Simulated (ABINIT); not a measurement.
# AlPt in ABINIT: the effect of functional

The system is AlPt.

```
Pt Al
1.0
     3.09155    0.00000    0.00000
     0.00000    3.09155    0.00000
     0.00000    0.00000    3.09155
Pt Al
1 1
Cartesian
  1.5458 1.5458 1.5458
  0.0000 0.0000 0.0000
```

Measurements of this composition are mostly on another form, of space group No. 198.

Alike in all runs:

* Program: ABINIT 10.8.3 (patched build)
* Task: single point
* Potentials or basis: JTH PAW PBE v2.0
* Cutoff: 517 eV
* k mesh: 9 × 9 × 9
* Occupations: fermi-dirac, width 0.05 eV
* Spin: no spin polarisation

One run gave: pressure -6.5 GPa. Which functional did it use?
A. PBEsol
B. RPBE
C. WC
D. SCAN
E. AM05

E.

```csv
functional,pressure (GPa)
PBE,-0.6
LDA,-9.1
PBEsol,-5.7
RPBE,2.2
BLYP,6.8
AM05,-6.5
r2SCAN,-4.3
SCAN,-9.8
revPBE,1.4
PW91,-0.3
WC,-4.7
```

Caveats: the PAW data sets were made with another functional, which shifts forces and pressure a little (some runs).

Run times: 11 timed runs behind this (inputs of 2 atoms) took 7.7 to 27 s of wall time each (median 11 s), on one thread of Intel Xeon 6975P-C (Granite Rapids). The hosts were shared, so the times are rough.
